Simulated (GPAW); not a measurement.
The system is Al.

```xyz
4
Lattice="2.8271 0.0000 0.0000 -1.4135 2.4483 0.0000 0.0000 0.0000 9.1860" Properties=species:S:1:pos:R:3 pbc="T T T"
Al    1.4135    0.8161    6.8895
Al    0.0000    0.0000    4.5930
Al    0.0000    1.6322    2.2965
Al    0.0000    0.0000    0.0000
```

This isn't the form of Al at room conditions, which is fcc.

* Program: GPAW 26.7.0
* Task: relaxation of cell and atoms
* Functional: PBEsol
* Dispersion: D3
* Potentials or basis: PAW data sets generated in the run's folder for this functional
* Cutoff: 600 eV
* Basis: pw
* k mesh: 9 × 9 × 3
* Occupations: fermi-dirac, width 0.05 eV
* Spin: no spin polarisation

At the start: pressure 0.1 GPa; volume 15.90 Å³/atom.

Q: How do energy, volume and symmetry change on relaxing?

A: Over 5 steps the energy falls by 2.9 meV/atom and the volume is 15.92 Å³/atom (+0.2 %); space group P6_3/mmc (No. 194, to 0.05 Å).

Step by step:
```tsv
step	energy change (eV)	largest force (eV/Å)	pressure (GPa)	volume (Å³)
1	0.0000	0.0000	0.08	63.58
2	-0.0013	0.0000	0.08	63.59
3	-0.0099	0.0000	0.12	63.71
4	-0.0116	0.0000	0.08	63.67
5	-0.0117	0.0000	0.08	63.68
```

Final structure:
```
CELL_PARAMETERS angstrom
2.80928 0.00000 0.00000
-1.40464 2.43291 0.00000
0.00000 0.00000 9.31720
ATOMIC_POSITIONS crystal
Al 0.66667 0.33333 0.75000
Al 0.00000 0.00000 0.50000
Al 0.33333 0.66667 0.25000
Al 0.00000 0.00000 0.00000
```

Caveat: the real-space grid changes only in steps as the cell moves; pairwise dispersion overbinds metals, which lowers pressure and volume.

The PBEsol+D3 cell relaxation behind this (4 atoms in its input) took 42 s of wall time on one thread of Intel Xeon Platinum 8488C (Sapphire Rapids). The host was shared, so the time is rough.
